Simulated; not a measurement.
I need a single point of AlAs, space group Pa-3. Use the program, Python API. Settings: PBEsol, PAW, the default cutoff (420 eV here), 2×2×2 k-points, fixed occupations.

`alas.extxyz`
```text
16
Lattice="7.02253 0.0 0.0 0.0 7.02253 0.0 0.0 0.0 7.02253" Properties=species:S:1:pos:R:3 pbc="T T T"
Al    2.39818697    2.39818697    2.39818697
Al    1.11307803    4.62434303    5.90945197
Al    5.90945197    1.11307803    4.62434303
Al    4.62434303    5.90945197    1.11307803
Al    4.62434303    4.62434303    4.62434303
Al    5.90945197    2.39818697    1.11307803
Al    1.11307803    5.90945197    2.39818697
Al    2.39818697    1.11307803    5.90945197
As    0.99159528    0.99159528    0.99159528
As    2.51966972    6.03093472    4.50286028
As    4.50286028    2.51966972    6.03093472
As    6.03093472    4.50286028    2.51966972
As    6.03093472    6.03093472    6.03093472
As    4.50286028    0.99159528    2.51966972
As    2.51966972    4.50286028    0.99159528
As    0.99159528    2.51966972    4.50286028
```

Script `scf_alas.py`:
```python
# -*- coding: utf-8 -*-
'''SCF run for AlAs.'''

from dataclasses import dataclass
from pathlib import Path
import logging
import sys
import warnings

import dft as az
from ase.io.cube import read_cube_data
from ase.units import Bohr
import numpy as np
from pymatgen.core import Structure

logging.basicConfig(stream=sys.stdout, format='[%(levelname)s] %(message)s')
log = logging.getLogger('alas')
log.setLevel(logging.INFO)


@dataclass(frozen=True)
class RunConfig:
    k_length: int = 16
    smearing: str = 'fixed'


settings = RunConfig()

warnings.simplefilter('ignore', az.DeckWarning)

xtal = az.Crystal.from_extxyz('alas.extxyz')

# functional, basis and sampling
model = xtal.calculation()
model = model.functional(az.Functional.PBESOL)
model = model.kpoints(length=settings.k_length)
model = model.occupations(settings.smearing)
model = model.scf(lower_state_search='standard')
model = model.density()
model = model.output_files(volumetric_format='cube')
res = model.run(threads=1)
r = res.report

n_atoms = len(r['lattice']['sites'])
print('F =', round(r['free_energy_ev'], 4), 'eV for', n_atoms, 'atoms')
print('E(sigma -> 0) =', round(r['energy_sigma0_ev'], 4), 'eV, TS =', round(r['entropy_ts_ev'], 5), 'eV')
print('closed by', r['closed_by'], 'after', r['n_iterations'], 'iterations')

# cube files hold the density in electrons per cubic bohr
folder = Path(res.write_results('cubes'))
print('\n'.join((folder / 'rho.cube').read_text().splitlines()[: 6 + 6]))
values, cube_atoms = read_cube_data(str(folder / 'rho.cube'))
print('electrons from the file:', round(values.mean() * cube_atoms.get_volume() / Bohr ** 3, 3))

print(model.to_yaml())

final = Structure(res.lattice.cell_ang, [s.symbol for s in res.lattice.sites], [s.position_frac for s in res.lattice.sites])
distances = np.array([n.nn_distance for shell in final.get_all_neighbors(6.0) for n in shell])
values, counts = np.unique(distances.round(2), return_counts=True)
log.info('distance (A)  neighbours per atom')
for value, count in list(zip(values, counts))[:14]:
    log.info(f'{value:10.2f} {count / len(final):10.2f}')
```

```console
$ python scf_alas.py
F = -42705.3045 eV for 16 atoms
E(sigma -> 0) = -42705.3045 eV, TS = 0.0 eV
closed by deck_thresholds after 7 iterations
dft rho
values in e/bohr^3 (x slowest, z fastest)
   16    0.000000    0.000000    0.000000
   48    0.276472    0.000000    0.000000
   48    0.000000    0.276472    0.000000
   48    0.000000    0.000000    0.276472
   13   13.000000    4.531917    4.531917    4.531917
   13   13.000000    2.103413    8.738742   11.167246
   13   13.000000   11.167246    2.103413    8.738742
   13   13.000000    8.738742   11.167246    2.103413
   13   13.000000    8.738742    8.738742    8.738742
   13   13.000000   11.167246    4.531917    2.103413
electrons from the file: 144.0
crystal:
  lattice:
    - [7.02253, 0.0, 0.0]
    - [0.0, 7.02253, 0.0]
    - [0.0, 0.0, 7.02253]
  atoms:
    - { symbol: Al, position: [0.3414989996482749, 0.3414989996482749, 0.3414989996482749] }
    - { symbol: Al, position: [0.1585010003517251, 0.6585010003517252, 0.8414989996482749] }
    - { symbol: Al, position: [0.8414989996482749, 0.1585010003517251, 0.6585010003517252] }
    - { symbol: Al, position: [0.6585010003517252, 0.8414989996482749, 0.1585010003517251] }
    - { symbol: Al, position: [0.6585010003517252, 0.6585010003517252, 0.6585010003517252] }
    - { symbol: Al, position: [0.8414989996482749, 0.3414989996482749, 0.1585010003517251] }
    - { symbol: Al, position: [0.1585010003517251, 0.8414989996482749, 0.3414989996482749] }
    - { symbol: Al, position: [0.3414989996482749, 0.1585010003517251, 0.8414989996482749] }
    - { symbol: As, position: [0.14120199984905724, 0.14120199984905724, 0.14120199984905724] }
    - { symbol: As, position: [0.35879800015094276, 0.8587980001509429, 0.6412019998490573] }
    - { symbol: As, position: [0.6412019998490573, 0.35879800015094276, 0.8587980001509429] }
    - { symbol: As, position: [0.8587980001509429, 0.6412019998490573, 0.35879800015094276] }
    - { symbol: As, position: [0.8587980001509429, 0.8587980001509429, 0.8587980001509429] }
    - { symbol: As, position: [0.6412019998490573, 0.14120199984905724, 0.35879800015094276] }
    - { symbol: As, position: [0.35879800015094276, 0.6412019998490573, 0.14120199984905724] }
    - { symbol: As, position: [0.14120199984905724, 0.35879800015094276, 0.6412019998490573] }
kpoints:
  mp_grid:
    grid: [2, 2, 2]
hamiltonian:
  xc: pbesol
scf:
  lower_state_search: standard
  occupations:
    method: fixed
output:
  write_density: true
  volumetric_format: cube

[INFO] distance (A)  neighbours per atom
[INFO]       2.44       1.00
[INFO]       2.53       3.00
[INFO]       3.43       0.50
[INFO]       3.74       3.00
[INFO]       3.83       3.00
[INFO]       3.86       0.50
[INFO]       3.99       3.00
[INFO]       4.20       3.00
[INFO]       4.31       3.00
[INFO]       4.35       3.00
[INFO]       5.12       3.00
[INFO]       5.74       1.50
[INFO]       5.77       1.50
[INFO]       5.87       1.00
```

Caveats:
- The settings weren't tested for convergence.
- Energy and stress may still move on a finer k-point mesh.
- Densities and potentials on the grid are those of the valence electrons, and inside the cores they hang on the potentials used.
- The structure comes from a database of computed cells and needn't be a stable or known phase.
- It ran for 4.9 s on 1 thread of Arm Neoverse V2, with other jobs on the host, peak memory 0.63 GiB.

(A comment or docstring line of the script was reworded after the run, the code is as it ran; lines on the test bed's own set-up are left out of the output.)
